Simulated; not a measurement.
Below is a relaxed structure of ScAl. The cell was found from a structure generator's guess, not taken from experiment.

All numbers below come from DFT PBE, scalar-relativistic, plane waves, PAW. Cutoff 420 eV, Γ-centred mesh, Gaussian smearing, no spin polarisation.

```
Sc Al
1.0
     2.87039    0.00000    0.00000
     0.00000    3.00098    0.00000
     0.00000    0.00000    5.00259
Sc Al
1 1
Direct
  0.00000 0.00000 0.50000
  0.00000 0.50000 0.00000
```

Formation energies are uncorrected and refer to the elements' standard structures at the same level.

(1) What space group does it have?

(2) How far does it lie from the elements in energy?

(3) Is it a metal?

## Answers

(1) Pmmm (No. 47). Conventional cell: a = 2.870 Å, b = 3.001 Å, c = 5.003 Å. Sc has 4 Sc at 2.87–3.00 Å and 4 Al at 2.92 Å; Al is surrounded by 4 Al at 2.87–3.00 Å and 4 Sc at 2.92 Å.

(2) +0.16 eV/atom. It can't be a ground state, since the elements alone are lower.

(3) Yes, bands cross the Fermi level on the 18×18×12 mesh.

The last run used an 18×18×12 mesh (in the run's order of axes) for its 2-atom cell and Gaussian smearing of 0.10 eV. The cell is a metal run without spin; a magnetic state may lie lower. Symmetry constrained the relaxation, so the result can be a saddle point. Another cell of ScAl relaxed alike, in Pm-3m (a Materials Project cell), lies 0.60 eV/atom lower, so this cell isn't the stable form at this level.

Wall time of the runs with 2 atoms in the input, where recorded: PBE single point (2 runs), 1.5 to 5.1 s each; PBE cell relaxation (3 runs), 7.8 to 92 s each. They ran on one thread of Arm Neoverse V2. Launch command: `dft run input.yaml --threads 1 --pin off --max-ram 2560MiB --backend cpu --events-out ev --progress --plain --runs-dir out`. This isn't a like-for-like benchmark. The hosts were shared, so the times are rough. The program was a development build.
